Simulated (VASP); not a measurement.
# BaO2 (I4/mmm) in VASP: further runs, part 2 of 2

VASP 6.6.1. The steps go on from the part before.

## Step 3: Relaxation of cell and atoms, PBE

This run uses another cell than the first one, of 16.98 Å³/atom, 1.040 times its volume.

INCAR

```
SYSTEM = BaO2
ALGO = Normal ; EDIFF = 1E-7
EDIFFG = -0.005 ; ENCUT = 300
GGA = PE ; IBRION = 2
ISIF = 3 ; ISMEAR = 0
LASPH = .TRUE. ; LCHARG = .FALSE.
LREAL = .FALSE. ; LWAVE = .FALSE.
NELM = 80 ; NSW = 90
PREC = Accurate ; SIGMA = 0.03
```

KPOINTS

```
k-points
0
G
  5 5 5
  0 0 0
```

POSCAR

```
BaO2                                    
1.0
   -1.9153710311      1.9153710311      3.4708549752
    1.9153710311     -1.9153710311      3.4708549752
    1.9153710311      1.9153710311     -3.4708549752
  Ba              O             
     1     2
Direct
     0.0000000000000000    0.0000000000000000    0.0000000000000000
     0.3904175667917447    0.3904175667917447    0.0000000000000000
     0.6095824332082552    0.6095824332082552    0.0000000000000000
```

Potentials or basis: VASP PAW PBE potentials, release 64 (Ba_sv, O_s).

Run with:

```
$ cat potpaw_PBE.64/Ba_sv/POTCAR potpaw_PBE.64/O_s/POTCAR > POTCAR
$ mpirun -np 1 vasp_std > vasp.out
```

OUTCAR:

```text
SYSTEM = BaO2
   EDIFF = 1E-7
   EDIFFG = -0.005
   ENCUT = 300
   GGA = PE
   IBRION = 2
   ISIF = 3
   ISMEAR = 0
   LASPH = .TRUE.
   LREAL = .FALSE.
   NELM = 80
   NSW = 90
   PREC = Accurate

 ion  position               nearest neighbor table
   1  0.000  0.000  0.000-   2 2.71   3 2.71   3 2.81   2 2.81   3 2.81   3 2.81   3 2.81   2 2.81
                             2 2.81   2 2.81
   2  0.390  0.390  0.000-   3 1.52   1 2.71   1 2.81   1 2.81   1 2.81   1 2.81
   3  0.610  0.610  0.000-   2 1.52   1 2.71   1 2.81   1 2.81   1 2.81   1 2.81

  LATTYP: Found a body centered tetragonal cell.
 ALAT       =     3.8307420622
 C/A-ratio  =     1.8121058108

  Lattice vectors:

 A1 = (  -1.9153710311,   1.9153710311,   3.4708549752)
 A2 = (   1.9153710311,  -1.9153710311,   3.4708549752)
 A3 = (   1.9153710311,   1.9153710311,  -3.4708549752)

Analysis of symmetry for initial positions (statically):
=====================================================================
 Subroutine PRICEL returns:
[... 390 lines left out ...]

 number of electron      21.9999996 magnetization

 Free energy of the ion-electron system (eV)
  ---------------------------------------------------
  ext. energy  EPLUGINS =         0.00000000
  ---------------------------------------------------
  free energy    TOTEN  =       -17.30044198 eV

  energy without entropy =      -17.30044198  energy(sigma->0) =      -17.30044198

 E-fermi :   2.5605     XC(G=0):  -9.7705

 val. band max:        2.3378549078   @ k =  -0.4000   0.4000   0.4000
 cond. band min:       4.8052832395   @ k =  -0.4000  -0.4000   0.4000
 fundamental gap:      2.4674283317
 Fermi energy:         2.5604886228

 k-point     1 :       0.0000    0.0000    0.0000
  band No.  band energies     occupation
      1     -23.9161      2.00000
      2     -17.7962      2.00000
      3     -11.9564      2.00000
      4      -8.7242      2.00000
      5      -8.6591      2.00000
      6      -8.6591      2.00000
      7      -3.5703      2.00000
      8      -0.7960      2.00000
      9      -0.7960      2.00000
     10       1.3271      2.00000
     11       1.3271      2.00000
     12       5.7573      0.00000
     13       6.9454      0.00000
     14       7.0425      0.00000
[... 335 lines left out ...]
  FREE ENERGIE OF THE ION-ELECTRON SYSTEM (eV)
  ---------------------------------------------------
  free  energy   TOTEN  =       -17.3004419810 eV

  energy  without entropy=      -17.3004419810  energy(sigma->0) =      -17.30044198

 reached required accuracy - stopping structural energy minimisation
```

CONTCAR:

```text
BaO2
   1.00000000000000
    -1.9187767329546845    1.9187767329546845    3.4821756930446073
     1.9187767329546845   -1.9187767329546845    3.4821756930446073
     1.9187767329546845    1.9187767329546845   -3.4821756930446073
  Ba              O
     1     2
Direct
     0.0000000000000000    0.0000000000000000    0.0000000000000000
     0.3907565909059191    0.3907565909059191    0.0000000000000000
     0.6092434090940808    0.6092434090940808    0.0000000000000000

  0.00000000E+00  0.00000000E+00  0.00000000E+00
  0.00000000E+00  0.00000000E+00  0.00000000E+00
  0.00000000E+00  0.00000000E+00  0.00000000E+00
```

It took 49 s on 1 thread of Intel Xeon Platinum 8488C (Sapphire Rapids), shared host; peak memory 0.16 GiB.

The run converged, but some of its settings lie outside the range that counts as converged, so its numbers aren't taken as properties of the crystal.

Results:

```yaml
Free_energy: -17.3004 eV
Relaxed_volume: 17.09 Å³/atom
Relaxed_cell: a = 4.415 Å, b = 4.415 Å, c = 4.415 Å, α = 128.48°, β = 128.48°, γ = 75.86°
Space_group_after_relaxing_to_0.05_Å: I4/mmm (No. 139)
Energy_gained_by_relaxing: 0.2 meV/atom
Ionic_steps: 7
Band_gap_on_the_k_mesh: 2.47 eV, indirect (least direct gap 2.51 eV)
```

Caveat: the k mesh is coarse (spacing up to 0.46 Å⁻¹), so the values aren't converged; the cutoff is under 1.25 times the usual one of these potentials, so pressure, stress and relaxed cells hold a basis-set (Pulay) error; spin-orbit coupling is left out, which moves the levels of the heavy elements; an odd mesh through Γ misses points on the zone boundary, where band edges often lie.

## Step 4: Relaxation of cell and atoms, PBEsol

INCAR

```
PREC = Accurate ; ENCUT = 600
EDIFF = 1E-6 ; ISMEAR = 0
SIGMA = 0.03 ; LREAL = F
LASPH = T ; NELM = 80
ALGO = Normal ; ISIF = 3
LWAVE = F ; LCHARG = F
GGA = PS ; IBRION = 2
NSW = 90 ; EDIFFG = -0.01
```

KPOINTS

```
regular mesh
0
Gamma
  10 10 10
```

POSCAR

```
BaO2
1.0
   -1.9008000000      1.9008000000      3.3893000000
    1.9008000000     -1.9008000000      3.3893000000
    1.9008000000      1.9008000000     -3.3893000000
Ba O
1 2
Direct
    0.0000000000      0.0000000000      0.0000000000
    0.3907000000      0.3907000000      0.0000000000
    0.6093000000      0.6093000000      0.0000000000
```

Potentials or basis: VASP PAW PBE potentials, release 64 (Ba_sv, O).

Run with:

```
$ cat potpaw_PBE.64/Ba_sv/POTCAR potpaw_PBE.64/O/POTCAR > POTCAR
$ mpirun -np 1 vasp_std > vasp.out
```

Run time: 1.7 min. Hardware: 1 thread of Intel Xeon 6975P-C (Granite Rapids), shared host; peak memory 0.27 GiB.

It converged, with:

```
Free energy                            : -18.3107 eV
Relaxed volume                         : 16.43 Å³/atom
Relaxed cell                           : a = 4.342 Å, b = 4.342 Å, c = 4.342 Å, α = 128.05°, β = 128.05°, γ = 76.55°
Space group after relaxing (to 0.05 Å) : I4/mmm (No. 139)
Energy gained by relaxing              : 0.3 meV/atom
Ionic steps                            : 6
Pressure after relaxing                : 0.0 GPa
Largest force after relaxing           : 0.006 eV/Å
Band gap on the k mesh                 : 2.01 eV, direct
```

Forces on the atoms (eV/Å):
```
Ba   0.000  0.000  0.000
O    0.000  0.000  0.006
O    0.000  0.000 -0.006
```

The path:
```tsv
step	energy change (eV)	largest force (eV/Å)	pressure (GPa)	volume (Å³)
1	0.0000	0.0460	0.46	48.98
2	-0.0007	0.0360	-0.06	49.31
3	-0.0007	0.0358	-0.11	49.34
4	-0.0008	0.0469	0.06	49.32
5	-0.0008	0.0195	-0.01	49.32
6	-0.0008	0.0063	0.01	49.30
```

Final structure:
```xyz
3
Lattice="-1.9017 1.9017 3.4083 1.9017 -1.9017 3.4083 1.9017 1.9017 -3.4083" Properties=species:S:1:pos:R:3 pbc="T T T"
Ba    1.9017    1.9017    3.4083
O     0.0000    0.0000    2.6673
O     0.0000    0.0000    4.1493
```

Levels at points of the mesh, in eV from the valence-band top:
```csv
k point,band 7,band 8,band 9,band 10,band 11,band 12,band 13,band 14,band 15
"(0.00, 0.00, 0.00)",-6.36,-3.51,-3.51,-1.18,-1.18,3.16,4.47,5.09,7.06
"(0.50, 0.00, 0.00)",-4.98,-4.80,-4.64,-0.45,-0.32,3.01,4.88,5.91,7.11
"(0.50, 0.50, 0.00)",-5.76,-3.23,-3.14,-2.33,-0.26,4.80,6.27,6.48,7.89
"(0.50, 0.50, 0.50)",-5.36,-3.50,-3.50,0.00,0.00,2.01,4.28,5.77,7.91
```

Caveat: the PAW data sets were made with another functional, which shifts forces and pressure a little; spin-orbit coupling is left out, which moves the levels of the heavy elements.

## Step 5: Relaxation of cell and atoms, PBEsol

This run uses another cell than the first one, of 16.43 Å³/atom, 1.007 times its volume.

INCAR

```
PREC = Accurate ; ENCUT = 600
EDIFF = 1E-7 ; ISMEAR = 0
SIGMA = 0.03 ; LREAL = F
LASPH = T ; NELM = 80
ALGO = Normal ; ISIF = 3
LWAVE = F ; LCHARG = F
GGA = PS ; IBRION = 2
NSW = 90 ; EDIFFG = -0.005
```

KPOINTS is that of step 4.

POSCAR

```
BaO2                                    
1.0
   -1.9016813941      1.9016813941      3.4083155960
    1.9016813941     -1.9016813941      3.4083155960
    1.9016813941      1.9016813941     -3.4083155960
  Ba              O             
     1     2
Direct
     1.0000000000000000    1.0000000000000000    1.0000000000000000
     0.3912970503535197    0.3912970503535197    0.0000000000000000
     0.6087029496464803    0.6087029496464803    0.0000000000000000
```

Run with:

```
$ cat potpaw_PBE.64/Ba_sv/POTCAR potpaw_PBE.64/O/POTCAR > POTCAR
$ mpirun -np 1 vasp_std > vasp.out
```

Run time: 65 s. Hardware: 1 thread of Intel Xeon 6975P-C (Granite Rapids), shared host; peak memory 0.27 GiB.

The run converged. Its results:

```
Free energy               : -18.3112 eV
Energy gained by relaxing : 0.0 meV/atom
Ionic steps               : 3
Pressure after relaxing   : 0.0 GPa
Band gap on the k mesh    : 2.00 eV, direct
```

Final structure:
```
Ba O
1.0
    -1.90176    1.90176    3.40808
     1.90176   -1.90176    3.40808
     1.90176    1.90176   -3.40808
Ba O
1 2
Direct
  0.00000 0.00000 0.00000
  0.39132 0.39132 0.00000
  0.60868 0.60868 0.00000
```

Levels at points of the mesh, in eV from the valence-band top:
```csv
k point,band 7,band 8,band 9,band 10,band 11,band 12,band 13,band 14,band 15
"(0.00, 0.00, 0.00)",-6.37,-3.51,-3.51,-1.18,-1.18,3.16,4.47,5.10,7.06
"(0.50, 0.00, 0.00)",-4.98,-4.80,-4.65,-0.45,-0.32,3.02,4.88,5.90,7.11
"(0.50, 0.50, 0.00)",-5.76,-3.23,-3.15,-2.33,-0.26,4.81,6.26,6.48,7.89
"(0.50, 0.50, 0.50)",-5.37,-3.50,-3.50,0.00,0.00,2.00,4.28,5.76,7.90
```

Caveat: the PAW data sets were made with another functional, which shifts forces and pressure a little; spin-orbit coupling is left out, which moves the levels of the heavy elements. Expect the measured gap to be larger: semilocal functionals such as PBEsol lack the derivative discontinuity.
